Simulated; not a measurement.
Input for the program (plane-wave DFT, PAW):

```yaml
crystal:
  lattice:
    - [0.0, 3.083918837, 3.083918837]
    - [3.083918837, 0.0, 3.083918837]
    - [3.083918837, 3.083918837, 0.0]
  atoms:
    - { symbol: "Y", position: [0.5, 0.5, 0.5] }
    - { symbol: Te, position: [0.0, 0.0, 0.0] }
basis:
  ecutwfc: 420
kpoints:
  mp_grid: { grid: [12, 12, 12] }
  band_path:
    path:
      - [[0.0, 0.0, 0.0], [0.5, 0.0, 0.5], [0.625, 0.25, 0.625]]
      - [[0.375, 0.375, 0.75], [0.0, 0.0, 0.0], [0.5, 0.5, 0.5], [0.5, 0.25, 0.75], [0.5, 0.0, 0.5]]
    npoints: 14
hamiltonian:
  xc: pbe
scf:
  occupations: { method: gaussian, width: 0.1 }
  n_extra_bands: 6
output:
  forces: true
  stress: true
  eigenvalues: true
  populations: true
  dos: { projected: true, de: 0.02, nscf_kmesh: { grid: [18, 18, 18] } }
  bader: true
```

Run as
```bash
dft run input.yaml --threads 1 --pin off --max-ram 2560MiB --backend cpu --events-out ev --progress --plain --runs-dir out
```

The calculation used DFT PBE, scalar-relativistic, plane waves, PAW.

From the run's log, abridged:

```
scf.n_extra_bands = 6 over 14 filled bands (N_el = 27.0): the run solves 20 bands
Pseudopotentials: kind: paw
Pseudopotential: Y, paw, valence charge 11, recommended cutoff 420 eV (normal)
Pseudopotential: Te, paw, valence charge 16, recommended cutoff 420 eV (normal)
Functional definition: PBE
Crystal: 2 atoms, lattice volume = 58.660 Å³
Basis set: ecut = 420 eV, 1139 PW (Γ), exchange–correlation on 60×60×60 points (8 copies of the dense FFT grid, shifted against one another)
Bands: 20, of which v1, the nominal top of the filled ones, is band 14 counted from 1 (13 counted from 0)
Symmetry: 48 space group operations
Space group: Fm-3m (ITA 225), of the structure as read, at distance tolerance 3.9e-5 Å
k-points: 72 of 1728
Initial density: superposition of atomic densities (neutral atoms: chi_scale 0, normalization atom), corrected by the library's trained network
Initial wavefunctions: pseudopotential atomic-orbital guess
Functional: x = pbe(κ = 0.804, μ = 0.21951497), c = pbe(β = 0.06672455)
SCF iter   1: F=—  HF=-10831.275318 eV  |F-HF|=—  |Δ(HF+E_count)|=         —  Δρ=1.14e-3  dr2=1.05e-3  ethr=1.77e-3  ⟨swp⟩=5.9  Hψ=7358  notcnv=0
SCF iter   2: F=—  HF=-10831.274296 eV  |F-HF|=—  |Δ(HF+E_count)|=   1.02e-3  Δρ=7.80e-4  dr2=6.08e-4  ethr=3.90e-6  ⟨swp⟩=2.2  Hψ=2928  notcnv=0
SCF iter   3: F=—  HF=-10831.274281 eV  |F-HF|=—  |Δ(HF+E_count)|=   1.55e-5  Δρ=3.28e-4  dr2=5.68e-5  ethr=2.25e-6  ⟨swp⟩=2.0  Hψ=2240  notcnv=0
SCF iter   4: F=—  HF=-10831.274238 eV  |F-HF|=—  |Δ(HF+E_count)|=   4.27e-5  Δρ=1.85e-4  dr2=2.05e-5  ethr=2.10e-7  ⟨swp⟩=2.0  Hψ=1707  notcnv=0
SCF iter   5: F=—  HF=-10831.274225 eV  |F-HF|=—  |Δ(HF+E_count)|=   1.24e-5  Δρ=4.91e-5  dr2=1.19e-6  ethr=7.59e-8  ⟨swp⟩=2.0  Hψ=2254  notcnv=0
SCF iter   6: F=—  HF=-10831.274225 eV  |F-HF|=—  |Δ(HF+E_count)|=   7.33e-7  Δρ=1.96e-5  dr2=1.56e-7  ethr=4.42e-9  ⟨swp⟩=2.0  Hψ=2244  notcnv=0
SCF iter   7: F=-10831.274225 eV  HF=-10831.274225 eV  |F-HF|=2.84e-8  |Δ(HF+E_count)|=   1.11e-7  Δρ=6.71e-6  dr2=1.77e-8  ethr=3.70e-10  ⟨swp⟩=7.5  Hψ=5631  notcnv=0
SCF 1 converged in 7 iterations: F = -10831.274225 eV  dr2 = 1.77e-8
SCF converged after 7 iterations
Free energy (F): -10831.274225 eV
Harris-Foulkes:  -10831.274225 eV  (|F-HF|=2.84e-8)
Internal energy: -10831.270738 eV  (E = F + TS)
E sigma→0 (E₀):  -10831.272481 eV
Entropy (-TS):   -0.003487 eV (-1.743 meV/atom)
Fermi energy:    11.893947 eV
--- Per-component energies (eV) ---
  E_band       = -340.702833
  E_kinetic    = 487.487234
  E_local      = -1783.161890  (includes V_loc(G=0)·N_el)
  E_nonlocal   = -259.889868
  E_hartree    = 977.272492
  E_xc         = -298.890442
  E_vxc        = -305.082997  (∫ρ·V_xc dr)
  E_paw        = -7488.622083  (= ΣΔE_a)
  E_vpaw       = -434.606908  (= ΣTr[D̂ρ^β])
  E_aug_tail   = -0.000153  (compensation charges beyond the density's cutoff)
  E_ewald      = -2465.466028
  E_smearing   = -0.003487  (= −TS)
--- Forces (eV/Å), atoms counted from 1 ---
  atom   1  Y      0.00000000     0.00000000     0.00000000
  atom   2  Te     0.00000000     0.00000000     0.00000000
--- Stress (GPa, compression-positive) ---
        0.010198       0.000000       0.000000
        0.000000       0.010198       0.000000
        0.000000       0.000000       0.010198
  P = ⅓ Tr σ = 0.0102 GPa (0.102 kbar)
--- Band table (eV; the first three rows and the last of 72) ---
  k-point 0: bands = ["-32.0287", "-25.9975", "-25.9975", "-25.9722", "-25.9722", "-25.9722", "-12.0165", "-12.0165", "-12.0165", "-1.2791", "9.6046", "9.6046", "9.6046", "11.6276", "11.6276", "11.6276", "12.1893", "12.1893", "13.1150", "17.1069"]
  k-point 1: bands = ["-32.0283", "-25.9975", "-25.9975", "-25.9722", "-25.9721", "-25.9721", "-12.0247", "-12.0167", "-12.0167", "-1.2212", "9.0982", "9.3645", "9.3645", "11.7425", "11.7425", "11.7550", "12.5111", "12.5111", "13.5528", "17.3330"]
  k-point 2: bands = ["-32.0273", "-25.9976", "-25.9976", "-25.9721", "-25.9720", "-25.9720", "-12.0469", "-12.0172", "-12.0172", "-1.0569", "8.1372", "8.8885", "8.8885", "11.8934", "12.0063", "12.0063", "13.2995", "13.2995", "14.5432", "17.8199"]
  k-point 71: bands = ["-32.0224", "-25.9974", "-25.9956", "-25.9716", "-25.9716", "-25.9704", "-12.0793", "-12.0793", "-12.0545", "-0.3469", "7.2567", "7.2567", "7.3322", "12.6337", "12.6337", "13.2492", "14.3088", "14.3389", "17.7116", "17.9790"]
--- Löwdin populations: 2 sites ---
  site symbol q [e]
     0      Y     10.7915
     1     Te     16.1251
  spilling = 0.003087 (of n_electrons = 27.000000)
--- Bader charges: 2 sites ---
  site symbol charge [e]  shift [e]
     0      Y      1.5321     0.0000
     1     Te     -1.5321     0.0000
  estimated error of the sums over rays = 5.2e-4 e
```

Self-consistency was reached.

It took 16 s on 1 thread of Arm Neoverse V2, with other jobs on the host, peak memory 0.39 GiB.

Spin-orbit coupling is left out, which matters for the bands of heavy elements.